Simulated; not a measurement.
SnS:

```
Sn S
1.0
     2.07400   -5.74000    0.00000
     2.07400    5.74000    0.00000
     0.00000    0.00000    4.17700
Sn S
2 2
Direct
  0.12000 0.88000 0.75000
  0.88000 0.12000 0.25000
  0.34900 0.65100 0.75000
  0.65100 0.34900 0.25000
```

Measurements of this composition are mostly on another form, of space group No. 62.

Base run:

```yaml
Program: an electronic-structure code
Functional: BLYP
Potentials_or_basis: built-in PAW
Cutoff: "420 eV (not typed: the program's choice for these potentials)"
k_mesh: 7 × 7 × 7
Occupations: fermi-dirac, width 0.05 eV
Spin: no spin polarisation
```

Its results: band gap on the k mesh 0.99 eV, indirect (least direct gap 1.13 eV); pressure 2.8 GPa; largest force 0.374 eV/Å.

The run is repeated on the same cell with these changes: functional from BLYP to SVWN5. What comes out?

Band gap on the k mesh 0.81 eV, indirect (least direct gap 0.93 eV); pressure -5.8 GPa; largest force 0.572 eV/Å.

SVWN5 binds more tightly than BLYP, so the same cell stands under less pressure.

Caveats: the k mesh misses the band edges, so the gap on the mesh is wider than the one along the path; spin-orbit coupling is left out, which moves the levels of the heavy elements; the cell was measured hot, at 905 K; the PAW data sets come from PBE, with cores solved anew for the run's functional, which leaves a small shift of forces and pressure.

Wall-clock times with 4 atoms in the input: BLYP band structure, 10 s; SVWN5 band structure, 14 s. They ran on 2 threads of Arm Neoverse V2. Launch command: `dft run input.yaml --threads 2 --pin off --max-ram 5120MiB --backend cpu --events-out ev --progress --plain --runs-dir out`. This isn't a like-for-like benchmark. The hosts were shared with other jobs. The program was a development build.
